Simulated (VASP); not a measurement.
FeB2W2:

```
Fe B W
1.0
    -1.57603    2.28139    3.54962
     1.57603   -2.28139    3.54962
     1.57603    2.28139   -3.54962
Fe B W
1 2 2
Cartesian
  0.0000 0.0000 0.0000
  0.0000 0.9425 3.5496
  1.5760 1.3389 0.0000
  0.0000 2.2814 1.4426
  1.5760 0.0000 2.1071
```

The cell comes from a database or a generator and needn't be the stable form of this composition.

```yaml
Program: VASP 6.6.1
Task: relaxation of cell and atoms
Functional: PBE
Potentials_or_basis: VASP PAW PBE potentials, release 64 (Fe, B, W_sv)
Cutoff: 600 eV
k_mesh: 6 × 6 × 6
Occupations: gaussian, width 0.1 eV
Spin: no spin polarisation
```

At the start: pressure 5.8 GPa; volume 10.21 Å³/atom.

Question: Where does the relaxation end?

Answer: Over 5 steps the energy falls by 3.3 meV/atom and the volume is 10.38 Å³/atom (+1.6 %); space group Immm (No. 71, to 0.05 Å).

Step by step:
```tsv
step	energy change (eV)	largest force (eV/Å)	pressure (GPa)	volume (Å³)
1	0.0000	0.1340	5.78	51.05
2	0.0552	0.1023	-11.51	53.82
3	-0.0155	0.1081	-0.17	51.92
4	-0.0155	0.1088	-0.08	51.90
5	-0.0163	0.0320	0.06	51.89
```

Final structure:
```xyz
5
Lattice="-1.5863 2.2919 3.5683 1.5863 -2.2919 3.5683 1.5863 2.2919 -3.5683" Properties=species:S:1:pos:R:3 pbc="T T T"
Fe    0.0000    4.5838    0.0000
B     0.0000    0.9402    3.5683
B     1.5863    1.3517    0.0000
W     0.0000    2.2919    1.4465
W     1.5863    0.0000    2.1218
```

Caveat: the k mesh is coarse (spacing up to 0.40 Å⁻¹), so the values aren't converged.

Time and hardware: the PBE cell relaxation behind this (5 atoms in its input) took 4.1 min of wall time on one MPI rank of Intel Xeon Platinum 8259CL (Skylake/Cascade Lake). Command: `mpirun -np 1 vasp_std > vasp.out`. The host was shared with other jobs, which can slow a run.
